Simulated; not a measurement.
What does this script print? It uses the program's Python interface.

Script `al2o3_ecut.py`:
```python
import dft as az
import pandas as pd


def main() -> None:
    lattice = az.Lattice.of(
        (1.50084, 0.86651, 5.76671),
        (-1.50084, 0.86651, 5.76671),
        (0.0, -1.73302, 5.76671),
    )
    sites = [
        ("Al", (0.80706, 0.80706, 0.80706)),
        ("Al", (0.30674, 0.30674, 0.30674)),
        ("O", (0.97183, 0.97183, 0.97183)),
        ("O", (0.41788, 0.41788, 0.41788)),
        ("O", (0.19349, 0.19349, 0.19349)),
    ]
    structure = az.Crystal(lattice=lattice)
    for symbol, position in sites:
        structure = structure.atom(symbol, position)

    model = (
        structure.calculation()
        .kpoints(8, 8, 8)
        .functional("pbesol")
        .occupations(az.OccupationsMethod.FIXED)
        .stress()
    )

    rows = []
    for value in [250, 300, 350, 400]:
        r = model.basis(value).run(threads=1).report
        rows.append((value, r["free_energy_ev"] / len(r["lattice"]["sites"]), r["n_iterations"], sum(r["stress_gpa"][i][i] for i in range(3)) / 3, r["n_pw"]))

    table = pd.DataFrame(rows, columns=["cutoff (eV)", "F/atom (eV)", "iterations", "P (GPa)", "plane waves"])
    print(table.round(5).to_string(index=False))

    for row in rows[:-1]:
        shift = 1000 * (row[1] - rows[-1][1])
        print(f"{row[0]}: {shift:+.2f} meV/atom" + ("  (within 5 meV)" if abs(shift) < 5 else ""))


if __name__ == "__main__":
    main()
```

```console
$ python al2o3_ecut.py
DeckWarning: basis.ecutwfc = 250 eV is below the records' recommended 420 eV, and the density's cutoff is lower with it unless basis.ecutrho_ratio is high enough to keep the records' density cutoff: compare with a run at a higher cutoff
DeckWarning: basis.ecutrho_ratio 4 (ecutrho = 1000 eV, dense FFT grid 16×16×32): the grid does not resolve the core-correction charge of O (measure 0.09 e/Å^2.5); warned from 0.08. The energy and [...]
DeckWarning: basis.ecutwfc = 300 eV is below the records' recommended 420 eV, and the density's cutoff is lower with it unless basis.ecutrho_ratio is high enough to keep the records' density cutoff: compare with a run at a higher cutoff
DeckWarning: basis.ecutwfc = 350 eV is below the records' recommended 420 eV, and the density's cutoff is lower with it unless basis.ecutrho_ratio is high enough to keep the records' density cutoff: compare with a run at a higher cutoff
DeckWarning: basis.ecutwfc = 400 eV is below the records' recommended 420 eV, and the density's cutoff is lower with it unless basis.ecutrho_ratio is high enough to keep the records' density cutoff: compare with a run at a higher cutoff
 cutoff (eV)  F/atom (eV)  iterations  P (GPa)  plane waves
         250   -546.65749           8  5.94763          399
         300   -547.50184           8  1.55423          539
         350   -547.71893           7  2.13895          659
         400   -547.77030           7  2.50241          805
250: +1112.82 meV/atom
300: +268.47 meV/atom
350: +51.37 meV/atom
```
(Warnings from the package without file and line, shortened.)

Notes:
- Pressure is positive in compression.
- The structure comes from a database of computed cells and needn't be a stable or known phase.
- Shifts are counted from the last row, which is itself no proven limit.
- It ran for 26 s on 1 thread of Arm Neoverse N1, with other jobs on the host, peak memory 0.42 GiB.
